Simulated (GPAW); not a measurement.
The system is SiC (Moissanite 3C).

```xyz
2
Lattice="0.0000 2.1790 2.1790 2.1790 0.0000 2.1790 2.1790 2.1790 0.0000" Properties=species:S:1:pos:R:3 pbc="T T T"
Si    0.0000    0.0000    0.0000
C     3.2685    3.2685    3.2685
```

Program: GPAW 26.7.0. Alike in all runs: no spin polarisation; cell as given; k mesh 10 × 10 × 10; cutoff (eV) 800.

Order these runs on this cell by their pressure, lowest first.
A. level PBE; potentials or basis GPAW PAW data sets (gpaw-data 1.2.1), pw; smearing gaussian 0.012 eV
B. level BLYP; potentials or basis PAW data sets generated in the run's folder for this functional, pw; smearing fermi-dirac 0.05 eV; eigensolver davidson; band path GXWKGLUWLK,UX; band points 60
C. level r2SCAN; potentials or basis GPAW PAW data sets (gpaw-data 1.2.1), pw; smearing fermi-dirac 0.05 eV; band path GXWKGLUWLK,UX; band points 60

C (1.0 GPa), A (4.5 GPa), B (8.7 GPa).

Caveats: the PAW data sets were made with another functional, which shifts forces and pressure a little (some runs).

Wall times with 2 atoms in the input: PBE single point, 14 s; BLYP band structure, 26 s; r2SCAN band structure, 79 s. They ran on one thread of Arm Neoverse V1. The times give a sense of scale, and aren't a controlled comparison. The hosts were shared with other jobs.
